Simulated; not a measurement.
MnRh: how the free axis answers a strain

MnRh, Pm-3m, a = 3.033 Å. The structure is a COD entry; whether it is the stable form wasn't checked. The program: PBE, PAW, 420 eV, Γ-centred 14×14×14 mesh on 2 atoms, Gaussian smearing 0.10 eV; collinear spin, largest moment 3.5 μB. Series: biaxial strain in the a-b plane, c and atoms relaxed; x is the strain in per cent. y is the change of c in per cent of 3.033 Å.

```tsv
x (%)	y (%)
-6.0	10.72
-4.0	?
-2.0	2.28
0.0	0.00
2.0	-2.04
4.0	-3.90
6.0	-5.46
```

Fit y = c1 x + c2 x² to the other rows, say what c1 measures, and predict the missing y.

Least squares on the rows shown. y = −1.313 x + 0.07359 x². With no stress along c, c1 = −2C12/C11 = -1.313. With a term in x³ added, the coefficient of x becomes -1.108, 16 % less, which shows how far this figure hangs on the form. At x = -4.0 the fit asked for gives 6.43 %. The run gave 5.19 %, so the fit is 1.24 % too high, 7.7 % of the span of the series, against an rms of 0.35 % on the fitted rows. With a term in x³ added, a fit to the same known rows predicts 6.01 %, which recovers part of the miss; the known rows don't hold the rest. The records add, with no proof that it causes the miss: the moment goes from 3.72 to 4.03 μB between the run one row up and this one.

Only parallel moments were tried here. The moments are parallel here; the real alloy orders antiferromagnetically, with another cell and stiffness.

Wall-clock times with 2 atoms in the input, where recorded: PBE single point, 13 s; PBE cell relaxation (6 runs), 77 s to 2.5 min each. They ran on one thread (processor not recorded). This isn't a like-for-like benchmark. The program was a development build.
